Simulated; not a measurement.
# CaZrF6: the cell at several levels of theory

One table from this session's results is given with a row withheld; the runs are named, their logs left out.

The runs shown are made with an electronic-structure code. PAW datasets, plane waves, zero pressure. Spin-unpolarised throughout; all numbers are computed.

## The cell

It is cubic, Fm-3m (No. 225); conventional cell a = 8.537 Å, 19.44 Å³ an atom. Ca has 6 F at 2.25 Å; Zr has 6 F at 2.02 Å; F has 1 Zr at 2.02 Å and 1 Ca at 2.25 Å.

Structure file:

```
CELL_PARAMETERS angstrom
0.00000 4.26835 4.26835
4.26835 0.00000 4.26835
4.26835 4.26835 0.00000
ATOMIC_POSITIONS crystal
Ca 0.50000 0.50000 0.50000
Zr 0.00000 0.00000 0.00000
F 0.76381 0.23619 0.23619
F 0.23619 0.76381 0.76381
F 0.23619 0.76381 0.23619
F 0.76381 0.23619 0.76381
F 0.23619 0.23619 0.76381
F 0.76381 0.76381 0.23619
```

The first run:

File input.yaml:

```yaml
crystal:
  lattice:
    - [0.0, 4.2683495, 4.2683495]
    - [4.2683495, 0.0, 4.2683495]
    - [4.2683495, 4.2683495, 0.0]
  atoms:
    - { symbol: Ca, position: [0.5, 0.5, 0.5] }
    - { symbol: Zr, position: [0.0, 0.0, 0.0] }
    - { symbol: F, position: [0.76381211, 0.23618789, 0.23618789] }
    - { symbol: F, position: [0.23618789, 0.76381211, 0.76381211] }
    - { symbol: F, position: [0.23618789, 0.76381211, 0.23618789] }
    - { symbol: F, position: [0.76381211, 0.23618789, 0.76381211] }
    - { symbol: F, position: [0.23618789, 0.23618789, 0.76381211] }
    - { symbol: F, position: [0.76381211, 0.76381211, 0.23618789] }
kpoints:
  mp_grid: { grid: [6, 6, 6] }
hamiltonian:
  xc: pbe
scf:
  occupations: { method: fermi_dirac, width: 0.02 }
relax:
  f_tol: 0.005
  cell: {}
```

Launch:

```bash
dft run input.yaml --threads 4 --pin off --max-ram 7372MiB --backend cpu --events-out ev --progress --plain --runs-dir out
```

Steps of the session up to this table: PBE: cell and atoms; r2SCAN: cell and atoms; Relaxing with PBEsol; Relaxing with LDA.

One of the session's tables, all rows but one given; the rest of the session is left out.

It belongs to the step «The cells side by side». 

```
 level  a (Å)  volume (Å³/atom)
   PBE  8.606            19.915
r2SCAN  8.532            19.412
PBEsol      ?                 ?
   LDA  8.396            18.495
```

Q: Estimate the row for PBEsol from the others.

**Answer.** a (Å): 8.511; volume (Å³/atom): 19.266. In the column «a (Å)» it lies between LDA (8.396) and r2SCAN (8.532).

In words: The first relaxation changed the volume by +2.4 % from the start. The volume runs from LDA (least) to PBE (most), a spread of 7.7 %, or 2.5 % in length if all axes shared it alike.

Wall time of the runs with 8 atoms in the input: PBE relaxation, 4.3 s; PBEsol relaxation, 4.5 s; LDA relaxation, 4.8 s; r2SCAN relaxation, 7.9 s. They ran on 4 threads of Intel Xeon 6975P-C (Granite Rapids). The times give a sense of scale, and aren't a controlled comparison. The hosts were shared, and the program was a development build.
